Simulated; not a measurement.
## KWSbO6 (Ima2) by several functionals

All numbers come from an electronic-structure code. The values are computed, non-magnetic, and not measurements.

Structure: KWSbO6 (Ima2) from a database structure, at its r2SCAN minimum. Space group Ima2 (No. 46), orthorhombic; a = 7.190 Å, b = 10.100 Å, c = 7.538 Å in the conventional setting, 15.21 Å³ an atom. K has 6 O at 2.76–3.19 Å; Sb has 6 O at 1.96–1.98 Å; W has 6 O at 1.76–2.26 Å; O has 2 Sb at 1.96 Å and 2 K at 2.82–3.02 Å; O has 2 W at 1.76–2.26 Å; O has 1 W at 1.89 Å and 1 Sb at 1.97 Å and 1 K at 3.19 Å; O has 1 W at 1.90 Å and 1 Sb at 1.98 Å and 1 K at 2.76 Å.

Relaxed lattice by functional, symmetry kept:
```tsv
functional	k mesh	a (Å)	b (Å)	c (Å)	volume (Å³/atom)
PBE	4×4×4	7.272	10.205	7.626	15.72
r2SCAN	4×4×4	7.190	10.100	7.538	15.21
```

On this one geometry the levels give:
```tsv
level	k mesh	gap (eV)	kind	edges	least direct gap (eV)
PBE	6×6×6	2.96	indirect	Σ₀–Γ (0.30) → Γ	3.20
PBE+SOC	6×6×6	2.96	indirect	Σ₀–Γ (0.25) → Γ	3.12
r2SCAN	6×6×6	3.43	indirect	Σ₀–Γ (0.25) → Γ	3.63
HSE06	4×4×4	4.45	indirect	Σ₀–Γ (0.25) → Γ	4.67
PBE0	4×4×4	5.21	indirect	Σ₀–Γ (0.25) → Γ	5.44
```
PBE: smearing of 0.02 eV; the others have fixed occupations.
Wave cutoffs: 420 eV, 500 eV (r2SCAN).
Points off the special ones are mesh points or PBE's searched band edges, reused at the other levels.

The HSE06 gap is indirect, 4.45 eV (Σ₀–Γ (0.25 of the way from Σ₀) to Γ), below the direct gap of 4.67 eV at Σ₀–Γ (0.50 of the way from Σ₀). Spin-orbit coupling changes the PBE gap by 0.00 eV, to 2.96 eV.

r2SCAN covers 32 % of the step from PBE to HSE06. Spin-orbit coupling moves the least or the direct gap by up to 0.08 eV, so it is at the margin where a tenth of an eV counts. Among these functionals the gap stays indirect.

r2SCAN (ground state on 4×4×4): The clamped-ion dielectric constant comes out as 3.53, 3.72 and 3.70 along x, y and z. Born charges, averaged over directions: K +1.26, Sb +5.78, W +6.73, O -2.43 to -2.01 e. The program notes that the ground state's band table doesn't vouch for all the bands that the response reads.

Only the levels marked +SOC include spin-orbit coupling.

Cost: 8 timed runs behind this (inputs of 18 atoms) needed 5.4 s to 2.3 min of wall time each (median 30 s), on one NVIDIA H100 GPU, with 4 threads of AMD EPYC 7R13 (Zen 3). Among them: r2SCAN single point, 5.4 s; PBE band structure, 9.5 s; r2SCAN relaxation, 22 s; PBE relaxation, 38 s; HSE06 single point, 2.1 min; PBE0 single point, 2.3 min. Each time covers all that its run computed. The hosts were shared with other jobs. The program was a development build.
